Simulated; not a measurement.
**Structures of Bi2Pd: which is lowest?**

Plane-wave DFT with scalar-relativistic PAW potentials, cutoff 420 eV, Γ-centred meshes chosen by cell and gap, Gaussian smearing with energies taken to zero width. Every cell was relaxed (cell and atoms) in a run of its own, within the symmetry of its start. Functional: PBE.

Relaxed structures (starts from databases or built by putting these elements on another compound's sites):
A. I4/mmm, 3 atoms in the computed cell, a = 3.417 Å, c = 13.110 Å; sites (symmetry × multiplicity) Bi 4mm × 4, Pd 4/mmm × 2; start: database
B. C2/m, 6 atoms in the computed cell, a = 12.945 Å, b = 4.350 Å, c = 5.732 Å, β = 103.1°; sites (symmetry × multiplicity) Bi m × 4 + m × 4, Pd m × 4; start: database
C. P6/mmm, 3 atoms in the computed cell, a = 5.333 Å, c = 3.227 Å; sites (symmetry × multiplicity) Bi -6m2 × 2, Pd 6/mmm × 1; start: built

Q: Rank them by energy. Could pressure change the order?

A:
| structure | group | E − E(lowest) (meV/atom) | V (Å³/atom) | gap on mesh (eV) |
| --- | --- | --- | --- | --- |
| B | C2/m | 0.0 | 26.20 | 0.00 |
| A | I4/mmm | 29.0 | 25.51 | 0.00 |
| C | P6/mmm | 471 | 26.49 | 0.00 |

B is lowest, 29 meV/atom under A. The two lowest differ in volume by under 3 %, too little for a first-order estimate of what pressure does to that pair (other pairs aren't weighed here); with rigid cells even 3 % in favour of the higher one would need about 6 GPa. Other structures may lie lower than all of these, and vibrations aren't counted.

Spin-orbit coupling is left out, which matters for the bands of heavy elements. For Tl, Pb and Bi spin-orbit coupling shifts energies too.

Timing: 3 timed runs behind this (PBE cell relaxation; inputs of 3 to 6 atoms) took 35 s to 11 min of wall time each, on one thread of various Arm Neoverse and Intel Xeon processors. Launch command: `dft run input.yaml --threads 1 --pin off --max-ram 2560MiB --backend cpu --events-out ev --progress --plain --runs-dir out`. The hosts were shared with other jobs. The program was a development build.
